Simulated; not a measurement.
MnPt3 (R-3m), DFT, PBE, all-electron LAPW, scalar-relativistic.

Command: `dft run input.yaml --threads 2 --pin off --max-ram 6144MiB --backend cpu --events-out ev --progress --plain --runs-dir out`

```yaml
crystal:
  lattice:
    - [3.9016138879, -0.0788069443, -0.0788069443]
    - [-0.0788069443, 3.9016138879, -0.0788069443]
    - [-0.0788069443, -0.0788069443, 3.9016138879]
  atoms:
    - { symbol: Mn, position: [0.0, 0.0, 0.0], spin: 3.7 }
    - { symbol: Pt, position: [0.0, 0.5, 0.5] }
    - { symbol: Pt, position: [0.5, 0.0, 0.5] }
    - { symbol: Pt, position: [0.5, 0.5, 0.0] }
magnetization:
  spin_polarized: true
kpoints:
  mp_grid: { grid: [7, 7, 7] }
scf:
  occupations: { method: fermi_dirac, width: 0.1 }
  lower_state_search: "off"
hamiltonian:
  xc: pbe
  pseudopotentials: { kind: all_electron, lapw: { basis_error: 0.001 } }
output:
  forces: true
  stress: true
  eigenvalues: true
  eigenstates:
    nscf_kmesh: { grid: [7, 7, 7] }
    top_band: c50
    magnetocrystalline_anisotropy: {}
```

Output:

```
Error: hamiltonian.pseudopotentials.kind: all_electron, on LAPW, beside a feature not built for it (output.eigenstates.paw_projections: true / output.eigenstates.exchange_field: true / output.eigenstates.exchange_couplings / output.eigenstates.magnetocrystalline_anisotropy; output.eigenstates.magnetocrystalline_anisotropy) — this kind: all_electron run is on LAPW (the input types lapw, or this build lists no dataset of some species for it), which doesn't serve the settings named, or a reason given rules them out; change or remove each, or, where each species has a listed dataset, leave lapw and dirac_shells out and run without spin–orbit coupling, or set another kind (and leave the keys of all_electron out)
```

What is wrong with this input?

The one-run force-theorem output is served on PAW, not on LAPW.

Timing: the run behind this (4 atoms in its input) lasted 0.18 s of wall time on 2 threads of Arm Neoverse V1, with a peak memory of 0.062 GiB. The host was shared, and the program was a development build.
